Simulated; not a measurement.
**Varying the input for Te2W**

The reference input for the program (plane-wave DFT with PAW):

```yaml
crystal:
  lattice:
    - [3.560595159, 0.0, 0.0]
    - [-1.7802975795, 3.0835658603, 0.0]
    - [0.0, 0.0, 17.38239018]
  atoms:
    - { symbol: Te, position: [0.33333333, 0.66666667, 0.89683313] }
    - { symbol: Te, position: [0.33333333, 0.66666667, 0.10316687] }
    - { symbol: W, position: [0.0, 0.0, 0.0] }
basis:
  ecutwfc: 420
kpoints:
  mp_grid: { grid: [6, 6, 1] }
hamiltonian:
  xc: pbe
scf:
  occupations: { method: gaussian, width: 0.1 }
output:
  forces: true
  stress: true
  eigenvalues: true
```

Command:

```bash
dft run input.yaml --threads 1 --pin off --max-ram 1331MiB --backend cpu --events-out ev --progress --plain --runs-dir out
```

The run converges in 7 SCF iterations on 7 irreducible k-points: pressure 0.49 GPa, largest force 0.291 eV/Å, gap on the sampled k-points 1.02 eV.

These settings were drawn at random to show what each does; none of the numbers is a converged property of the crystal. Each trial's input is given as a difference from the reference's; energies are extrapolated to zero smearing where there is one, and pressure is positive in compression.

Trial 1:

```diff
 basis:
-  ecutwfc: 420
+  ecutwfc: 260
+  ecutrho_ratio: 2
 scf:
+  mixing: { beta: 0.064 }
+  initial_density: { chi_scale: 0, normalization: atom }
+  max_iter: 20
```

The run converges in 9 SCF iterations on 7 irreducible k-points: energy 384 meV per atom above the reference, pressure 1.78 GPa, largest force 0.281 eV/Å, gap on the sampled k-points 1.02 eV. It warns that the cutoff lies under the recommended one, 420 eV for these potentials.

Trial 2:

```diff
 basis:
+  xc_grid: 3
 hamiltonian:
+  dispersion: d3bj
```

The run converges in 7 SCF iterations on 7 irreducible k-points: pressure -0.30 GPa, largest force 0.161 eV/Å, gap on the sampled k-points 1.02 eV.

Trial 3:

```diff
 basis:
-  ecutwfc: 420
+  ecutwfc: 440
```

The run converges in 7 SCF iterations on 7 irreducible k-points: energy 0.37 meV per atom below the reference, pressure 0.49 GPa, largest force 0.291 eV/Å, gap on the sampled k-points 1.02 eV.

Trial 4 (one atom moved):

```diff
 crystal:
   atoms:
-    - { symbol: Te, position: [0.33333333, 0.66666667, 0.10316687] }
+    - { symbol: Te, position: [0.4144083002, 0.8288166004, 0.10316687] }
 kpoints:
-  mp_grid: { grid: [6, 6, 1] }
+  mp_grid: { kspacing: 1.1 }
 scf:
+  mixing: { algorithm: anderson, preconditioner: kerker_dos }
+  initial_density: { chi_scale: 0, normalization: atom }
+  convergence: { dr2_threshold: "1e-13 eV" }
+  max_iter: 64
```

The run converges in 16 SCF iterations on 3 irreducible k-points: energy 589 meV per atom above the reference, pressure 2.23 GPa, largest force 3.791 eV/Å, gap on the sampled k-points 1.51 eV.

Trial 5:

```diff
 basis:
-  ecutwfc: 420
+  ecutwfc: "14 Ha"
 hamiltonian:
+  pseudopotentials: { kind: nc }
```

The run converges in 11 SCF iterations on 7 irreducible k-points: pressure -1.09 GPa (unreliable at so low a cutoff), largest force 0.118 eV/Å (unreliable too), gap on the sampled k-points 1.07 eV. It warns that the cutoff lies under the recommended one, 1120 eV for these potentials.

Trial 6:

```diff
 hamiltonian:
-  xc: pbe
+  xc: pw92
```

The run converges in 7 SCF iterations on 7 irreducible k-points: pressure -1.76 GPa, largest force 0.397 eV/Å, gap on the sampled k-points 1.01 eV.

Trial 7:

```diff
 kpoints:
-  mp_grid: { grid: [6, 6, 1] }
+  mp_grid: { kspacing: 1.2 }
+relax:
+  adjacent_minimum: "off"
+  f_tol: 0.05
+  max_steps: 10
```

The relaxation ends after 4 steps and 25 SCF iterations, 4.45 meV per atom in free energy under its start, at 63.62 Å³/atom: energy 302 meV per atom above the reference, pressure 0.12 GPa, gap on the sampled k-points 2.11 eV. It warns that the SCF threshold is loose for the stress.

Trial 8:

```diff
 hamiltonian:
+  hubbard: { sites: [{ species: W, l: d, u: 4.1, j: 0.75 }] }
```

The run converges in 8 SCF iterations on 7 irreducible k-points: pressure 0.42 GPa, largest force 0.267 eV/Å, gap on the sampled k-points 0.96 eV. Under a U the state reached may not be the lowest.

Trial 9:

```diff
 basis:
-  ecutwfc: 420
+  ecutwfc: 330
 scf:
+  convergence: { dr2_threshold: "1e-6 eV" }
```

The run converges in 7 SCF iterations on 7 irreducible k-points: energy 8.25 meV per atom above the reference, pressure 0.49 GPa, largest force 0.293 eV/Å, gap on the sampled k-points 1.02 eV. It warns that the cutoff lies under the recommended one, 420 eV for these potentials; that the SCF threshold is loose for the forces; that the SCF threshold is loose for the stress.

Trial 10:

```diff
 basis:
-  ecutwfc: 420
+  ecutwfc: 350
 scf:
-  occupations: { method: gaussian, width: 0.1 }
+  occupations: { method: tetrahedron }
+  convergence: { dr2_threshold: "1e-10 eV" }
```

The run converges in 9 SCF iterations on 7 irreducible k-points: energy 2.34 meV per atom above the reference, pressure 0.49 GPa, largest force 0.292 eV/Å, gap on the sampled k-points 1.02 eV. It warns that the printed bands weren't solved further after the SCF; that the cutoff lies under the recommended one, 420 eV for these potentials; that forces and stress under tetrahedra may miss the energy's slope.

Trial 11:

```diff
 kpoints:
-  mp_grid: { grid: [6, 6, 1] }
+  mp_grid: { grid: [3, 3, 1] }
 hamiltonian:
-  xc: pbe
+  xc: pw92
 scf:
+  mixing: { ndim: 4 }
+  initial_density: { chi_scale: 0, normalization: atom }
+  max_iter: 67
```

The run converges in 11 SCF iterations on 3 irreducible k-points: pressure -1.94 GPa, largest force 0.612 eV/Å, gap on the sampled k-points 0.97 eV.

Trial 12:

```diff
 basis:
+  ecutrho_ratio: 3
 scf:
-  occupations: { method: gaussian, width: 0.1 }
+  occupations: { method: tetrahedron }
+  n_extra_bands: 3
```

The run converges in 8 SCF iterations on 7 irreducible k-points: energy 0.01 meV per atom below the reference, pressure 0.49 GPa, largest force 0.291 eV/Å, gap on the sampled k-points 1.02 eV. It warns that the printed bands weren't solved further after the SCF; that the density cutoff lies under the recommended one; that forces and stress under tetrahedra may miss the energy's slope.

Cost: 13 timed runs behind this (inputs of 3 atoms) needed 3.8 to 11 s of wall time each (median 7.1 s), on one thread (processor not recorded). Among them: PBE single point (8 runs), 3.8 to 8.7 s each; PBE+D3(BJ) single point, 7.8 s; PBE relaxation, 10 s; PBE+U single point, 11 s. The times give a sense of scale, and aren't a controlled comparison. The program was a development build.
